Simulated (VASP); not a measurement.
CuO (Tenorite):

```xyz
4
Lattice="2.3447 -1.7134 0.0000 2.3447 1.7134 0.0000 -0.8606 0.0000 5.0594" Properties=species:S:1:pos:R:3 pbc="T T T"
Cu    0.7420   -0.8457    2.5297
Cu    1.1723    0.8457    0.0000
O     1.6421    0.2841    3.8133
O     2.0724   -0.2841    1.2836
```

```yaml
Program: VASP 6.6.1
Task: relaxation of cell and atoms
Functional: PBE
Potentials_or_basis: VASP PAW PBE potentials, release 64 (Cu_GW, O_GW)
Cutoff: 630 eV
k_mesh: 10 × 10 × 5
Occupations: fermi-dirac, width 0.05 eV
Spin: no spin polarisation
```

At the start: pressure 4.7 GPa; volume 10.16 Å³/atom.

Problem. Where does the relaxation end?

Solution. Over 31 steps the energy falls by 52.6 meV/atom and the volume is 11.13 Å³/atom (+9.5 %); space group C2/c (No. 15, to 0.05 Å).

The path:
```csv
step,energy change (eV),largest force (eV/Å),pressure (GPa),volume (Å³)
1,0.0000,0.7590,4.65,40.65
2,-0.0589,0.3064,-2.82,42.41
3,-0.0621,0.2991,-1.65,42.06
4,-0.0778,0.2146,0.75,41.69
5,-0.0794,0.2157,1.82,41.54
6,-0.0938,0.1771,1.43,41.86
7,-0.1241,0.0580,0.58,42.78
8,-0.1233,0.2724,-0.48,44.53
9,-0.1338,0.1257,0.09,43.63
10,-0.1525,0.0665,-0.71,44.05
11,-0.1831,0.1279,-2.88,45.19
12,-0.2025,0.0842,0.60,44.25
13,-0.2027,0.0835,0.94,44.16
14,-0.2063,0.0817,0.28,44.31
15,-0.2066,0.0935,0.06,44.36
16,-0.2076,0.0435,-0.18,44.43
17,-0.2077,0.0405,-0.17,44.45
18,-0.2082,0.0259,0.04,44.38
19,-0.2084,0.0194,0.29,44.33
20,-0.2088,0.0107,0.06,44.42
21,-0.2090,0.0203,-0.05,44.49
22,-0.2090,0.0491,-0.57,44.64
23,-0.2091,0.0327,-0.30,44.56
24,-0.2093,0.0308,-0.25,44.56
25,-0.2098,0.0271,-0.19,44.55
26,-0.2098,0.0286,0.00,44.55
27,-0.2100,0.0266,-0.09,44.55
28,-0.2102,0.0101,-0.02,44.51
29,-0.2103,0.0177,0.10,44.48
30,-0.2103,0.0029,-0.11,44.51
31,-0.2103,0.0096,-0.11,44.50
```

Final structure:
```
Cu O
1.0
     2.11970   -2.03393    0.15101
     2.11970    2.03393    0.15101
    -0.45007    0.00000    5.12901
Cu O
2 2
Cartesian
  2.9295 1.0167 2.7984
  3.1545 -1.0167 0.2339
  1.7568 0.0184 4.0059
  1.9818 -0.0184 1.4413
```

Caveat: the run has no spin polarisation.

The PBE cell relaxation behind this (4 atoms in its input) took 17 min of wall time on one MPI rank of Intel Xeon 6975P-C (Granite Rapids). The command was `mpirun -np 1 vasp_std > vasp.out`. The host was shared with other jobs.
